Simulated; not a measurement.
# TaS$_{2}$, one cell by several methods

```xyz
3
Lattice="3.3500 -0.0335 -0.0335 -1.7040 2.9179 -0.0123 -0.0586 -0.0586 5.8600" Properties=species:S:1:pos:R:3 pbc="T T T"
Ta    0.0000    0.0000    0.0000
S    -0.0340    1.9195    1.4457
S     1.6214    0.9064    4.3686
```

Atom numbers follow the list: Ta1, S2, S3.

The cell comes from COD entry 1537360, which wasn't checked; take it as a given geometry. It differs from other determinations. The listed cell was then made from it by scaling, straining or moving an atom.

Spin polarisation is left out, and whether a magnetic state lies lower isn't shown here.

Spin–orbit coupling is left out, though it moves levels of the heavy atoms by tenths of an eV or more.

All numbers are computed: DFT, PBEsol, PAW with the program's default frozen-core files, scalar-relativistic; DFT, PBEsol, all-electron LAPW, scalar-relativistic.

For PAW: a Γ-centred 8×8×4 k mesh, Fermi–Dirac smearing of 0.02 eV, cutoff 420 eV, no spin polarisation; the PAW files were made with PBE, and the program remakes their frozen cores for this functional. LAPW targets a basis error of 1 meV/atom. The runs share mesh, smearing and spin set-up. Plane-wave (PAW) pressures include the program's estimate of the Pulay term.

Stress and pressure are positive in compression.

The change that made this cell: equal xy, yz and zx engineering shear strains of -2 %.

PAW results:

| quantity | PAW |
| --- | --- |
| pressure (GPa) | 4.45 |
| stress xx (GPa) | 1.72 |
| stress yy (GPa) | 3.71 |
| stress zz (GPa) | 7.94 |
| stress yz (GPa) | 2.10 |
| stress xz (GPa) | 1.07 |
| stress xy (GPa) | 0.38 |
| force on S2, z (eV/Å) | 1.001 |

Task: What does LAPW (all electrons) give for the same quantities?

Result: 
```
             quantity   LAPW
       pressure (GPa)   4.42
      stress xx (GPa)   1.70
      stress yy (GPa)   3.67
      stress zz (GPa)   7.89
      stress yz (GPa)   2.09
      stress xz (GPa)   1.07
      stress xy (GPa)   0.38
force on S2, z (eV/Å)  0.995
```

Timing: of two timed runs behind this (inputs of 3 atoms), the shorter took 18 s of wall time and the longer 2.5 min, on one thread of Arm Neoverse N1. Launch command: `dft run input.yaml --threads 1 --pin off --max-ram 4096MiB --backend cpu --events-out ev --progress --plain --runs-dir out`. The hosts were shared, and the program was a development build.
